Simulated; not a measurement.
# AlAs (F-43m): notebook

Runs on AlAs. Level: PBE. Tasks: single point.

All numbers are computed with an electronic-structure code; they aren't measurements. Logs are shortened: lines on timing, memory, paths and dates and some standing lists are left out, and cuts for length are marked.

## 1. The crystal as given

The structure is cubic, space group F-43m (No. 216). The conventional cell has a = 5.661 Å, b = 5.661 Å, c = 5.661 Å, α = 90.00°, β = 90.00°, γ = 90.00°. Around As (site symmetry -43m) lie 4 Al at 2.45 Å. Al (site symmetry -43m) has 4 As at 2.45 Å as nearest neighbours.

## 2. Single point, PBE

The input, input.yaml:

```yaml
crystal:
  lattice:
    - [0.0, 2.8304, 2.8304]
    - [2.8304, 0.0, 2.8304]
    - [2.8304, 2.8304, 0.0]
  atoms:
    - { symbol: As, position: [0.75, 0.75, 0.75] }
    - { symbol: Al, position: [0.0, 0.0, 0.0] }
kpoints:
  mp_grid: { grid: [8, 8, 8] }
scf:
  occupations: { method: gaussian, width: 0.024 }
hamiltonian:
  xc: pbe
  pseudopotentials: { kind: all_electron, lapw: { basis_error: 0.001 } }
output:
  forces: true
  stress: true
  eigenvalues: true
```

Potentials or basis: all-electron LAPW, scalar-relativistic.

Launch:

```sh
dft run input.yaml --threads 1 --pin off --max-ram 3072MiB --backend cpu --events-out ev --progress --plain --runs-dir out
```

Standard output:

```text
Warning: RAYON_NUM_THREADS=1 ignored (pool sized by the plan → 1); use --threads N
LAPW: plane waves up to 8.220 Å⁻¹, error target 1.0e-3 eV per atom; small_component_spin mean_spin; Al in spheres of 1.140 Å, 11 of its electrons in bands, Dirac shells []; As in spheres of 1.311 Å, 23 of its electrons in bands, Dirac shells [] (how accurate: hamiltonian.pseudopotentials.lapw.basis_error, Limitations)
Engine: dft, x86_64-unknown-linux-gnu
Pseudopotentials: kind: all_electron
Pseudopotential: As, LAPW, valence charge 23, lapw/all_electron/scalar/gaussian/As, Koelling and Harmon's equation, gaussian nucleus
Pseudopotential: Al, LAPW, valence charge 11, lapw/all_electron/scalar/gaussian/Al, Koelling and Harmon's equation, gaussian nucleus
Functional definition: PBE
  parameter kappa = 0.804
  parameter beta = 0.06672455060314922
  exchange = pbe_x(kappa = kappa, mu = beta*pi^2/3)
  correlation = pbe_c(beta = beta)
Crystal: 2 atoms, lattice volume = 45.350 Å³
Basis set: ecut = 257.41313520957766 eV, 411 PW (Γ), exchange–correlation at level 2
Bands: 21, of which v1, the nominal top of the filled ones, is band 17 counted from 1 (16 counted from 0)
Symmetry: 24 space group operations
Space group: F-43m (ITA 216), of the structure as read, at distance tolerance 3.6e-5 Å
k-points: 29 of 512 (time reversal used)
Non-local potential: As, projectors of the file, none
Non-local potential: Al, projectors of the file, none
Initial density: superposition of atomic densities (chi_scale 0.1, normalization cell, long waves kept (reshape's long-wave potential 0.00 eV rms))
Initial wavefunctions: plane waves of lowest kinetic energy (no species holds an atomic orbital)
Functional: x = pbe(κ = 0.804, μ = 0.2195149727645171), c = pbe(β = 0.06672455060314922)
iter 1 solved again at ethr=2.57e-3 eV; its pass at ethr=1.00e-1 eV (dr2=8.74e-1 eV) is discarded
SCF iter   1: F=—  HF=-68132.625125 eV  |F-HF|=—  |Δ(HF+E_count)|=         —  Δρ=3.60e-2  dr2=8.75e-1  ethr=2.57e-3  ⟨swp⟩=2.0  Hψ=4006  notcnv=0
preconditioner: auto → none  [insulator: Δε(μ)=1.929 eV  Ē_g=10.165 eV  σ=0.024 eV  W_gap=1.00  n_scr=14 (ndim 8)  ℏωp=15.6 eV  f_vac=0.009  D(μ)=0.00/eV (n_scr^D=0)  ε∞_Penn≈3.4]
iter 2 solved again at ethr=2.19e-4 eV; its pass at ethr=2.57e-3 eV (dr2=7.45e-2 eV) is discarded
SCF iter   2: F=—  HF=-68132.421001 eV  |F-HF|=—  |Δ(HF+E_count)|=   2.04e-1  Δρ=1.32e-2  dr2=7.46e-2  ethr=2.19e-4  ⟨swp⟩=2.0  Hψ=3164  notcnv=0
SCF iter   3: F=—  HF=-68132.414699 eV  |F-HF|=—  |Δ(HF+E_count)|=   6.30e-3  Δρ=4.40e-3  dr2=9.90e-3  ethr=2.19e-4  ⟨swp⟩=2.0  Hψ=1823  notcnv=0
SCF iter   4: F=—  HF=-68132.413858 eV  |F-HF|=—  |Δ(HF+E_count)|=         —  Δρ=6.95e-4  dr2=1.26e-4  ethr=2.91e-5  ⟨swp⟩=2.0  Hψ=1805  notcnv=0
the basis was enlarged: its passes take 276.0 KiB over the memory plan, 1 of 1 planned eigensolver slots
SCF iter   5: F=—  HF=-68132.413751 eV  |F-HF|=—  |Δ(HF+E_count)|=   1.07e-4  Δρ=1.88e-4  dr2=1.19e-5  ethr=3.69e-7  ⟨swp⟩=3.0  Hψ=1776  notcnv=0
SCF iter   6: F=—  HF=-68132.413769 eV  |F-HF|=—  |Δ(HF+E_count)|=   1.74e-5  Δρ=2.90e-5  dr2=2.21e-7  ethr=3.49e-8  ⟨swp⟩=3.0  Hψ=1818  notcnv=0
SCF iter   7: F=-68132.413769 eV  HF=-68132.413769 eV  |F-HF|=2.49e-8  |Δ(HF+E_count)|=   6.22e-7  Δρ=5.40e-6  dr2=1.08e-8  ethr=6.51e-10  ⟨swp⟩=3.0  Hψ=1823  notcnv=0
SCF 1 converged in 7 iterations: F = -68132.413769 eV  dr2 = 1.08e-8
SCF converged after 7 iterations
Free energy (F): -68132.413769 eV
Harris-Foulkes:  -68132.413769 eV  (|F-HF|=2.49e-8)
Internal energy: -68132.413769 eV  (E = F + TS)
E sigma→0 (E₀):  -68132.413769 eV
Fermi energy:    8.080471 eV
--- Per-component energies (eV) ---
  E_band       = -1854.477085
  E_kinetic    = 69520.656550
  E_xc         = -2789.727948
  E_electrostatic = -134863.342371  (all electrons and nuclei)
  E_smearing   = -0.000000  (= −TS)
  E_closure    = 0.000000  (closes the sum)
  E_atoms      = -68123.041837  (free atoms, spherical and without spin; not in F)
  Σ components = -68132.413769   (vs F -68132.413769, Δ=0.00e0)
  Basis errors (estimates in eV, not in F): energy 4.4e-4 per atom: plane waves 4.0e-4 (2.4e-4 summed), levels above the bands 0.0e0, relativity 2.0e-8, radial functions 4.2e-5, core shells 4.9e-11; eigenvalues (radial functions only) 1.2e-6; not estimated: angular momenta, meshes, grids; target (lapw.basis_error) 1.0e-3; muffin-tin radii Al 1.140 Å, As 1.311 Å
--- Forces (eV/Å), atoms counted from 1 ---
  atom   1  As     0.00000000     0.00000000    -0.00000000
  atom   2  Al    -0.00000000     0.00000000    -0.00000000
  max |Σ_I F_I| component: 2.20e-17 eV/Å
--- Stress (GPa, compression-positive) ---
        2.568425      -0.000000      -0.000000
       -0.000000       2.568425       0.000000
       -0.000000       0.000000       2.568425
  P = ⅓ Tr σ = 2.5684 GPa (25.684 kbar)
--- Band table (eV; the first three rows and the last of 29) ---
  k-point 0: bands = ["-176.5957", "-119.9677", "-119.9677", "-119.9677", "-95.5109", "-56.9740", "-56.9740", "-56.9740", "-27.0221", "-27.0221", "-27.0221", "-27.0116", "-27.0116", "-4.5085", "7.3589", "7.3589", "7.3589", "9.4120", "11.6579", "11.6579", "11.6579"]
  k-point 1: bands = ["-176.5957", "-119.9677", "-119.9677", "-119.9677", "-95.5109", "-56.9741", "-56.9741", "-56.9741", "-27.0220", "-27.0219", "-27.0219", "-27.0116", "-27.0116", "-4.3557", "5.9343", "7.1983", "7.1983", "10.1573", "11.9399", "11.9399", "12.0629"]
  k-point 2: bands = ["-176.5957", "-119.9677", "-119.9677", "-119.9677", "-95.5109", "-56.9742", "-56.9741", "-56.9741", "-27.0220", "-27.0216", "-27.0216", "-27.0115", "-27.0115", "-3.9320", "3.9778", "6.8812", "6.8812", "9.9796", "12.2818", "12.2818", "13.8148"]
  k-point 28: bands = ["-176.5957", "-119.9677", "-119.9677", "-119.9677", "-95.5109", "-56.9742", "-56.9742", "-56.9741", "-27.0218", "-27.0213", "-27.0202", "-27.0118", "-27.0111", "-2.5117", "2.2784", "4.1878", "4.5419", "11.6915", "13.0086", "13.0735", "13.4282"]
```

Wall time 10 s (1 thread of Intel Xeon Platinum 8259CL at 2.50GHz (Skylake/Cascade Lake), shared host); peak memory 0.31 GiB.

What came out:

```yaml
Free_energy: -68132.4138 eV
Pressure: 2.6 GPa
Band_gap_on_the_k_mesh: 1.44 eV, indirect (least direct gap 2.05 eV)
```

Levels at points of the mesh, in eV from the valence-band top:
```tsv
k point	band 14	band 15	band 16	band 17	band 18	band 19	band 20	band 21
(0.00, 0.00, 0.00)	-11.87	0.00	0.00	0.00	2.05	4.30	4.30	4.30
(0.00, 0.00, -0.50)	-10.45	-5.56	-0.82	-0.82	2.15	4.69	4.69	7.76
(0.00, -0.50, -0.50)	-9.90	-5.42	-2.17	-2.17	1.44	2.30	10.34	10.34
```

A k mesh can miss the band edges. As with any semilocal functional, this PBE gap is likely too small.

## 3. Single point, PBE

Changes to input.yaml since step 2:

```diff
@@ -11,3 +11,3 @@
 scf:
-  occupations: { method: gaussian, width: 0.024 }
+  occupations: { method: gaussian, width: 0.028 }
 hamiltonian:
```

Potentials or basis: all-electron LAPW, scalar-relativistic.

Launch:

```sh
dft run input.yaml --threads 1 --pin off --max-ram 3072MiB --backend cpu --events-out ev --progress --plain --runs-dir out
```

It took 11 s on 1 thread of Intel Xeon Platinum 8259CL at 2.50GHz (Skylake/Cascade Lake), shared host; peak memory 0.31 GiB.

Results (log left out):

| Property | Result |
| --- | --- |
| Free energy | -68132.4138 eV |
| Pressure | 2.6 GPa |
| Band gap on the k mesh | 1.44 eV, indirect (least direct gap 2.05 eV) |

Levels at points of the mesh, in eV from the valence-band top:
```
             k point  band 15  band 16  band 17  band 18  band 19  band 20
  (0.00, 0.00, 0.00)     0.00     0.00     0.00     2.05     4.30     4.30
 (0.00, 0.00, -0.50)    -5.56    -0.82    -0.82     2.15     4.69     4.69
(0.00, -0.50, -0.50)    -5.42    -2.17    -2.17     1.44     2.30    10.34
```

A k mesh can miss the band edges.

## 4. Single point, PBE

Changes to input.yaml since step 3:

```diff
@@ -11,3 +11,3 @@
 scf:
-  occupations: { method: gaussian, width: 0.028 }
+  occupations: { method: gaussian, width: 0.019 }
 hamiltonian:
```

Launch:

```sh
dft run input.yaml --threads 1 --pin off --max-ram 3072MiB --backend cpu --events-out ev --progress --plain --runs-dir out
```

Run time: 9.6 s. Hardware: 1 thread of Intel Xeon Platinum 8259CL at 2.50GHz (Skylake/Cascade Lake), shared host; peak memory 0.31 GiB.

Results (log left out):

```
Free energy            : -68132.4138 eV
Pressure               : 2.6 GPa
Band gap on the k mesh : 1.44 eV, indirect (least direct gap 2.05 eV)
```

Levels at points of the mesh, in eV from the valence-band top:
| k point | band 14 | band 15 | band 16 | band 17 | band 18 | band 19 | band 20 | band 21 |
| --- | --- | --- | --- | --- | --- | --- | --- | --- |
| (0.00, 0.00, 0.00) | -11.87 | 0.00 | 0.00 | 0.00 | 2.05 | 4.30 | 4.30 | 4.30 |
| (0.00, 0.00, -0.50) | -10.45 | -5.56 | -0.82 | -0.82 | 2.15 | 4.69 | 4.69 | 7.76 |
| (0.00, -0.50, -0.50) | -9.90 | -5.42 | -2.17 | -2.17 | 1.44 | 2.30 | 10.34 | 10.34 |

## 5. The runs side by side

| smearing | gap on the mesh (eV) | pressure (GPa) |
| --- | --- | --- |
| gaussian 0.024 eV | 1.44 | 2.6 |
| gaussian 0.028 eV | 1.44 | 2.6 |
| gaussian 0.019 eV | 1.44 | 2.6 |

Alike in all rows: task single point; level PBE; potentials or basis all-electron LAPW, scalar-relativistic; no spin polarisation; cell as given; k mesh 8 × 8 × 8; cutoff (eV) 257; basis error allowed 0.001 eV/atom.

On the cell as given the gap runs from 1.44 eV (PBE) to 1.44 eV (PBE).

Compare energies only between runs with the same functional and basis.
